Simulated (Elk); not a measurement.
Polar Kerr spectrum of ErN (Fm-3m)

```
Er N
1.0
     0.00000    2.42405    2.42405
     2.42405    0.00000    2.42405
     2.42405    2.42405    0.00000
Er N
1 1
Direct
  0.00000 0.00000 0.00000
  0.50000 0.50000 0.50000
```

Geometry: a structure as deposited in COD; nothing is relaxed.

Functional, mesh and filling: LDA, 10×10×10 k mesh, Fermi–Dirac smearing of 0.08 eV. Elk is version 11.2.3 with local patches, all-electron APW+lo. Site moments are integrated in spheres about the atoms. Seed fields start moments on Er1↑, N2↑.

Spin–orbit coupling is on, with moments along z. The ground state is converged again, to looser thresholds, on a 15×15×15 mesh, where the moments are read and the optical conductivity of independent particles is summed with a Lorentzian width of 0.4 eV and a Drude term of the same width. θ + iε = −σxy/(σxx √(1 + 4πiσxx/ω)) for light along z, polarised along x, and the spin magnetisation along +z, which has the majority spins' angular momentum along −z.

Site moments (μB): Er1 2.65, N2 0.10. Cell moment 2.79 μB. Orbital moments in the spheres (μB, signed like the spin moments): Er1 +4.146, N2 -0.001.

Task: Where is the Kerr rotation largest under 7 eV, and what does the spectrum look like?

Result: -1.13° at 1.4 eV.
```
ħω (eV)  rotation θ (°)  ellipticity ε (°)  Re σxx (10¹⁵ s⁻¹)  ω Im σxy (10³⁰ s⁻²)
   0.50          -0.183             +0.385               2.81               +0.024
   0.80          -0.603             +0.383               2.26               +0.122
   1.10          -0.892             +0.167               1.94               +0.164
   1.40          -1.129             -0.323               1.90               +0.243
   1.70          -0.903             -0.830               2.13               +0.372
   2.00          -0.528             -1.103               2.33               +0.463
   2.29          -0.122             -1.132               2.25               +0.368
   2.59          +0.175             -1.043               2.06               +0.275
   2.89          +0.319             -0.879               2.03               +0.252
   3.19          +0.421             -0.791               2.08               +0.255
   3.49          +0.504             -0.791               2.10               +0.287
   3.79          +0.757             -0.720               2.10               +0.278
   4.09          +0.906             -0.458               2.14               +0.197
   4.39          +0.901             -0.243               2.22               +0.131
   4.69          +0.853             -0.071               2.32               +0.061
   4.99          +0.812             +0.035               2.47               +0.007
   5.29          +0.748             +0.143               2.64               -0.093
   5.59          +0.707             +0.212               2.81               -0.174
   5.89          +0.662             +0.340               3.05               -0.368
   6.19          +0.518             +0.407               3.36               -0.574
   6.49          +0.439             +0.412               3.68               -0.707
   6.78          +0.349             +0.446               3.94               -0.873
```

Elk makes no search for lower states. An unnamed-code run of the same cell ends with similar spin moments, but no second code checked the orbital moments or the optical spectrum, which moves with the basis, the empty states and the mesh. Without U a semilocal functional puts the f levels too near the Fermi level, which can change moments and the order of magnetic states; site and cell moments are spin moments. With open f shells a run can end in a state that isn't the lowest. Elk adds the coupling by second variation, which makes splittings of heavy p states low. The state reached may lie above the lowest one, so it isn't offered as the ground state. These are results for the start and cell typed. The real compound can order otherwise, in a larger cell, or not at all, since semilocal functionals at zero temperature often overstate magnetism.

Cost: the Elk run behind this (2 atoms in its input) took 6.2 min (wall time) on 2 threads of Arm Neoverse V1. The command was `OMP_NUM_THREADS=2 elk`. The host was shared, so the time is rough.
